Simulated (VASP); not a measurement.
Here is a VASP 6.6.1 calculation.

INCAR

```
ALGO     = Normal         # electronic algorithm
EDIFF    = 1E-6           # SCF threshold, eV
ENCUT    = 520            # plane-wave cutoff, eV
GGA      = PS             # functional
ISIF     = 2              # what is computed and relaxed
ISMEAR   = -1             # smearing method
LASPH    = T              # aspherical terms in the spheres
LCHARG   = F              # write CHGCAR
LREAL    = Auto         
LWAVE    = F              # write WAVECAR
NBANDS   = 86             # bands
NELM     = 80             # most SCF steps
PREC     = Accurate       # precision mode
SIGMA    = 0.05           # smearing width, eV
```

Contents of KPOINTS:

```
k-points
0
Gamma
  1 1 1
```

Contents of POSCAR:

```
HCl
1.0
    5.8832500000     -5.1035300000      0.0000000000
    5.8832500000      5.1035300000      0.0000000000
    0.0000000000      0.0000000000     10.8534600000
H Cl
16 16
Direct
    0.3825487398      0.0837751458      0.0931868731
    0.0100851747      0.2685533330      0.3250852723
    0.5892931821     -0.0169734608      0.5509947980
    0.0433697020      0.4482463266      0.8647841334
    0.4098505882      0.5087233293      0.0602572820
    0.0589577614      1.0411994647      0.3204323782
    0.5346773821      0.6712887080      0.4629030742
    0.0151222638      1.0047901995      0.7833354525
    1.0347641831      0.0458800186     -0.0245543817
    0.5673247001      0.4900840451      0.3200177639
    1.0219829094      0.0743838946      0.5882271644
    0.4327913721      0.3764382204      0.7802304519
    1.0824523889      0.6126991005      0.0578709462
    0.5781480931      1.0468041017      0.3357731083
    0.8666568555      0.5814033153      0.5796768957
    0.4661557229      1.0259447317      0.7733570677
    0.3687239891      0.1322406138     -0.0288018752
    0.1445756425      0.2936685253      0.2674723084
    0.4688419677      0.0837947552      0.4929395787
    0.1012566973      0.3400130091      0.7760566676
    0.2946314656      0.5500037275     -0.0195974371
    0.0634116389      0.8757121447      0.2926716457
    0.3901507775      0.6308665174      0.4500500301
    0.0963491188      0.8713813024      0.7364932473
    0.9380003569      0.1990412443     -0.0014465433
    0.6675650445      0.3755318832      0.2575215646
    0.8926863136      0.1673060376      0.5258783835
    0.5885071049      0.3338402371      0.7302463915
    0.9174849817      0.6534324534      0.0304419052
    0.6543395845      0.9079091726      0.2710103506
    0.8312468382      0.6863667258      0.4787137005
    0.5795465529      0.8914091264      0.7542203132
```

Potentials or basis: VASP PAW PBE potentials, release 64 (H, Cl).

Launch:

```console
$ cat potpaw_PBE.64/H/POTCAR potpaw_PBE.64/Cl/POTCAR > POTCAR
$ mpirun -np 1 vasp_gam > vasp.out
```

Problem. Predict the largest force.

Solution. 2.936 eV/Å.

Problem. What does it give for the band gap on the k mesh?

Solution. 4.27 eV, direct.

Problem. What does it give for the pressure?

Solution. 2.1 GPa.

Stress tensor (GPa, compression positive):
```
 3.12 -0.93  0.11
-0.93  2.29  0.62
 0.11  0.62  0.87
```

Caveat: the k mesh is coarse (spacing up to 0.81 Å⁻¹), so the values aren't converged; the PAW data sets were made with another functional, which shifts forces and pressure a little; an odd mesh through Γ misses points on the zone boundary, where band edges often lie. Expect the measured gap to be larger: semilocal functionals such as PBEsol lack the derivative discontinuity.

Cost: the PBEsol single point behind this (32 atoms in its input) needed 96 s (wall time) on one MPI rank of Intel Xeon Platinum 8259CL (Skylake/Cascade Lake). The host was shared, so the time is rough.
